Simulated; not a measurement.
# CuCl: one cell under several functionals, part 2 of 2

Aim: hold the geometry of CuCl and change the functional (LDA, PBEsol, r²SCAN), with LAPW and PAW, to see how pressure and electronic structure move. Some runs scale the volume too.

Several functionals; a database cell (COD).

**10. r²SCAN, LAPW, volume × 1.04**

Input file input.yaml:

```yaml
crystal:
  lattice:
    - [0.0, 2.7457633003, 2.7457633003]
    - [2.7457633003, 0.0, 2.7457633003]
    - [2.7457633003, 2.7457633003, 0.0]
  atoms:
    - { symbol: Cu, position: [0.0, 0.0, 0.0] }
    - { symbol: Cl, position: [0.75, 0.75, 0.75] }
kpoints:
  mp_grid: { grid: [13, 13, 13] }
scf:
  occupations: { method: fermi_dirac, width: 0.05 }
hamiltonian:
  xc: r2scan
  pseudopotentials: { kind: all_electron, lapw: { basis_error: 0.00025 } }
output:
  forces: true
  stress: true
  eigenvalues: true
```

On the command line:

```console
$ dft run input.yaml --threads 1 --pin off --max-ram 2048MiB --backend cpu --events-out ev --progress --plain --runs-dir out
```

The program printed (excerpt; [...] marks lines left out):

```text
LAPW: plane waves up to 9.186 Å⁻¹, error target 2.5e-4 eV per atom; small_component_spin mean_spin; Cl in spheres of 1.068 Å, 15 of its electrons in bands, Dirac shells []; Cu in spheres of 1.310 Å, 19 of its electrons in bands, Dirac shells []
[...]
Pseudopotentials: kind: all_electron
Pseudopotential: Cu, LAPW, valence charge 19, Koelling and Harmon's equation, gaussian nucleus
Pseudopotential: Cl, LAPW, valence charge 15, Koelling and Harmon's equation, gaussian nucleus
Functional definition: r2SCAN
[...]
Crystal: 2 atoms, lattice volume = 41.402 Å³
Basis set: ecut = 321.4766782126908 eV, 537 PW (Γ), exchange–correlation at level 3
Bands: 21, of which v1, the nominal top of the filled ones, is band 17 counted from 1 (16 counted from 0)
Symmetry: 24 space group operations
Space group: F-43m (ITA 216), of the structure as read, at distance tolerance 3.5e-5 Å
[...]
the basis was enlarged: its passes take 3.8 MiB over the memory plan, 1 of 1 planned eigensolver slots
[...]
SCF iter   7: F=-57605.168048 eV  HF=-57605.168048 eV  |F-HF|=3.85e-8  |Δ(HF+E_count)|=   5.97e-6  Δρ=5.32e-6  dr2=5.91e-9  dr2_τ=1.18e-9  ethr=2.63e-9  ⟨swp⟩=3.0  Hψ=5798  notcnv=0
[...]
SCF converged after 7 iterations
Free energy (F): -57605.168048 eV
[...]
E sigma→0 (E₀):  -57605.168047 eV
Entropy (-TS):   -0.000002 eV (-0.001 meV/atom)
Fermi energy:    7.422992 eV
[...]
--- Forces (eV/Å), atoms counted from 1 ---
  atom   1  Cu     0.00000000    -0.00000000    -0.00000000
  atom   2  Cl    -0.00000000     0.00000000    -0.00000000
[...]
--- Stress (GPa, compression-positive) ---
       -3.565486      -0.000000      -0.000000
       -0.000000      -3.565486       0.000000
       -0.000000       0.000000      -3.565486
  P = ⅓ Tr σ = -3.5655 GPa (-35.655 kbar)
--- Band table (eV; the first three rows and the last of 84) ---
[... band rows left out ...]
[...]
```

Wall time 19 s (1 thread of Intel Xeon 6975P-C (Granite Rapids), shared host); peak memory 0.53 GiB.

This run gives: pressure -3.57 GPa; gap on the k mesh 0.82 eV (an odd mesh misses the zone boundary).

**11. r²SCAN, PAW, volume × 1.04**

input.yaml, as its differences from that of step 10:

```diff
@@ -14,3 +14,3 @@
   xc: r2scan
-  pseudopotentials: { kind: all_electron, lapw: { basis_error: 0.00025 } }
+  pseudopotentials: { kind: paw }
 output:
@@ -19 +19,2 @@
   eigenvalues: true
+  efg: { contact_densities: true }
```

On the command line:

```console
$ dft run input.yaml --threads 1 --pin off --max-ram 2048MiB --backend cpu --events-out ev --progress --plain --runs-dir out
```

The program printed (excerpt; [...] marks lines left out):

```text
[...]
[... 4 set-up lines as earlier in the session ...]
[...]
Crystal: 2 atoms, lattice volume = 41.402 Å³
Basis set: ecut = 500 eV, 1067 PW (Γ), exchange–correlation on 120×120×120 points (64 copies of the dense FFT grid, shifted against one another)
Bands: 17, of which v1, the nominal top of the filled ones, is band 13 counted from 1 (12 counted from 0)
[... 2 set-up lines as earlier in the session ...]
k-points: 84 of 2197 (time reversal used)
[...]
SCF iter   1: F=—  HF=-7715.853303 eV  |F-HF|=—  |Δ(HF+E_count)|=         —  Δρ=2.63e-2  dr2=1.64e-1  dr2_τ=1.80e-3  ethr=1.77e-3  ⟨swp⟩=5.2  Hψ=7197  notcnv=0
[...]
  atom   1  Cu     0.00000000    -0.00000000     0.00000000
  atom   2  Cl     0.00000000    -0.00000000    -0.00000000
[...]
--- Stress (GPa, compression-positive) ---
       -3.502891       0.000000      -0.000000
        0.000000      -3.502891       0.000000
       -0.000000       0.000000      -3.502891
  P = ⅓ Tr σ = -3.5029 GPa (-35.029 kbar)
--- PAW observables at the nuclei: V_zz in 10²¹ V/m², potentials from the cell's mean, atoms counted from 1 ---
  atom   1  Cu V_zz =    +0.000000   η = 0.0000   by run symmetry: forbidden
            electrostatic potential = -3754.407630 V   contact ρ = 147392.913644 e/Å³
  atom   2  Cl V_zz =    +0.000000   η = 0.0000   by run symmetry: forbidden
            electrostatic potential = -1773.545145 V   contact ρ = 24060.329052 e/Å³
--- Band table (eV; the first three rows and the last of 84) ---
  k-point 0: bands = ["-108.0539", "-63.9434", "-63.9434", "-63.9434", "-10.9887", "1.6313", "1.6313", "1.6313", "5.2722", "5.2722", "6.6058", "6.6058", "6.6058", "7.4302", "13.7314", "13.7314", "13.7314"]
[...]
```

Run time: 6.1 s. Hardware: 1 thread of Intel Xeon 6975P-C (Granite Rapids), shared host; peak memory 0.56 GiB.

In short: pressure -3.50 GPa; gap on the k mesh 0.82 eV (an odd mesh misses the zone boundary).

**12. Comparison**

```
                        run  pressure (GPa)  gap on the k mesh (eV)  SCF cycles, by the record's count
                  LDA, LAPW           -6.57                    0.39                                  8
                   LDA, PAW           -6.58                    0.38                                  7
               PBEsol, LAPW           -3.77                    0.42                                  8
                PBEsol, PAW           -3.80                    0.42                                  7
PBEsol, LAPW, volume × 0.96           -1.83                    0.49                                  7
 PBEsol, PAW, volume × 0.96           -1.86                    0.49                                  7
               r²SCAN, LAPW           -1.90                    0.89                                  7
                r²SCAN, PAW           -1.83                    0.90                                  7
r²SCAN, LAPW, volume × 1.04           -3.57                    0.82                                  7
 r²SCAN, PAW, volume × 1.04           -3.50                    0.82                                  7
```

Highest filled and lowest empty level at the labelled points (eV from each run's valence-band top):

```
point  LDA top  LDA bottom  PBEsol top  PBEsol bottom  r²SCAN top  r²SCAN bottom
    Γ     0.00        0.39        0.00           0.42        0.00           0.89
    X    -1.14        3.32       -1.11           3.31       -1.08           3.67
    U    -0.91        4.10       -0.88           4.10       -0.86           4.49
    K    -0.91        4.10       -0.88           4.10       -0.86           4.49
    Γ     0.00        0.39        0.00           0.42        0.00           0.89
    L    -0.57        2.75       -0.57           2.79       -0.56           3.28
    W    -0.82        4.96       -0.79           4.94       -0.77           5.27
    X    -1.14        3.32       -1.11           3.31       -1.08           3.67
```

**13. Outcome**

This closing draws on all 2 parts.

| quantity | value |
| --- | --- |
| pressure, LDA (LAPW) | -6.57 GPa |
| pressure, PBEsol (LAPW) | -3.77 GPa |
| pressure, r²SCAN (LAPW) | -1.90 GPa |
| pressure, PBEsol, LAPW, volume × 0.96 | -1.83 GPa |
| pressure, r²SCAN, LAPW, volume × 1.04 | -3.57 GPa |
| gap, LDA | 0.39 eV |
| gap, PBEsol | 0.42 eV |
| gap, r²SCAN | 0.89 eV |

What this shows: LAPW pressures run LDA (-6.6 GPa) < PBEsol (-3.8 GPa) < r²SCAN (-1.9 GPa); a lower pressure means a smaller equilibrium volume. Gaps: LDA 0.39, PBEsol 0.42, r²SCAN 0.89 eV. These are Kohn-Sham gaps; semilocal ones mostly lie below the measured gap. For LDA: Measured gap of CuCl: 3.399 eV (direct; 4.2 K; a printed reference work, data compilation). This calculation gives 0.39 eV (-88.5 %). So large a miss can be the level of theory's own, or it may mean another phase, state or a wrong row. Semilocal functionals fall short of gaps. The calculation has no temperature and no excitons. The other levels miss it by -88 % (PBEsol), -74 % (r²SCAN). Over the pairs set side by side here (LDA, PBEsol, PBEsol, r²SCAN, r²SCAN), PAW stays within 0.08 GPa of LAPW.
